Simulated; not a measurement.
A run of the program:

File input.yaml:

```yaml
crystal:
  lattice:
    - [4.1014, 0.0, 0.0]
    - [-2.0507, 3.5519165911, 0.0]
    - [0.0, 0.0, 5.4405]
  atoms:
    - { symbol: Pt, position: [0.0, 0.0, 0.5] }
    - { symbol: Pt, position: [0.0, 0.0, 0.0] }
    - { symbol: Sn, position: [0.6666666667, 0.3333333333, 0.75] }
    - { symbol: Sn, position: [0.3333333333, 0.6666666667, 0.25] }
hamiltonian:
  xc: lda
  pseudopotentials: { kind: paw }
kpoints:
  mp_grid: { grid: [8, 8, 5] }
scf:
  occupations: { method: fermi_dirac, width: 0.05 }
output:
  forces: true
  stress: true
  eigenvalues: true
relax:
  f_tol: 0.01
  max_steps: 40
  cell: { stress_tol: 0.05 }
```

Potentials or basis: built-in PAW.

Command:

```bash
$ dft run input.yaml --threads 2 --pin off --max-ram 5632MiB --backend cpu --events-out ev --progress --plain --runs-dir out
```

Hardware: 2 threads of Arm Neoverse V2, with other jobs on the host.

Q: Estimate the wall time of this run.

A: Run time: 12 s on 2 threads of Arm Neoverse V2, with other jobs on the host, peak memory 0.4 GiB. Counts: scf iterations 27, plane waves 1555, k points 30, bands 39, ion steps 5.
